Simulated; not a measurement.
NiTe2: constraining the magnetisation

The cell (3 atoms) is NiTe2 as a measured crystal structure (space group P-3m1). Source: COD entry 9009113; the sample's temperature and pressure aren't taken into account, and it need not be the stable phase.

```
Ni Te
1.0
     3.86100    0.00000    0.00000
    -1.93050    3.34372    0.00000
     0.00000    0.00000    5.29700
Ni Te
1 2
Direct
  0.00000 0.00000 0.00000
  0.33333 0.66667 0.25000
  0.66667 0.33333 0.75000
```

Site labels below count the atoms in this order, from 1.

All numbers below come from DFT, PBE+U, PAW, plane waves, scalar-relativistic (development build ahead of 0.2.0).

```yaml
hubbard_term_dudarev_form: U − J = 5.8 eV on Ni d, on Löwdin-orthonormalised all-electron atomic orbitals
plane_wave_cutoff: 420 eV
k_point_mesh: 6×6×4 (Γ-centred)
occupations: Fermi–Dirac smearing, 0.05 eV
```

Moments by site are taken inside atomic spheres; the rest lies between them.

A small moment in a metal is sensitive to the mesh and the smearing. A static U favours moments and orbital order; the result depends on U and need not be the measured state.

For a metal this mesh leaves errors of several meV/atom.

The total moment of the cell is held fixed (separate Fermi levels for the two spins), shared at the start among the Ni atoms with one sign; no search for lower states follows. Energies are free energies per cell above the lowest run, the runs with a free moment included. A row is the solution that its start led to, not a proven minimum at that M. The run at M = 0 starts without moments and gives the spin-unpolarised solution. The cell holds one magnetic atom, so only parallel order fits; orders in a larger cell may lie lower.

The run at M = 0.72 μB took 5.8 s on 2 threads of Arm Neoverse V1 (shared host), peak memory 0.43 GiB.

```
fixed M (μB/cell)  F − F(lowest) (meV/cell)  moments of Ni1 (μB)
             0.00                         5                 0.00
             0.18                         3                 0.25
             0.36                         2                 0.43
             0.54                         ?                    ?
             0.72                        45                 0.61
             0.90                        91                 0.66
             1.08                       161                 0.71
             1.26                         ?                    ?
             1.44                       338                 0.81
```

Q: Fill in the row for M = 0.54 μB.

A: 15 meV; moments Ni1 0.55 μB.

Q: Fill in the row for M = 1.26 μB.

A: 243 meV; moments Ni1 0.77 μB.

Q: Where do runs with a free total moment end?

A: “usual moment, free total moment [Ni1 2.00 μB]” ends at 0.29 μB, 0 meV; “usual moment scaled by 0.1, free total moment [Ni1 0.20 μB]” ends at 0.00 μB, 5 meV (read as a possible saddle point).
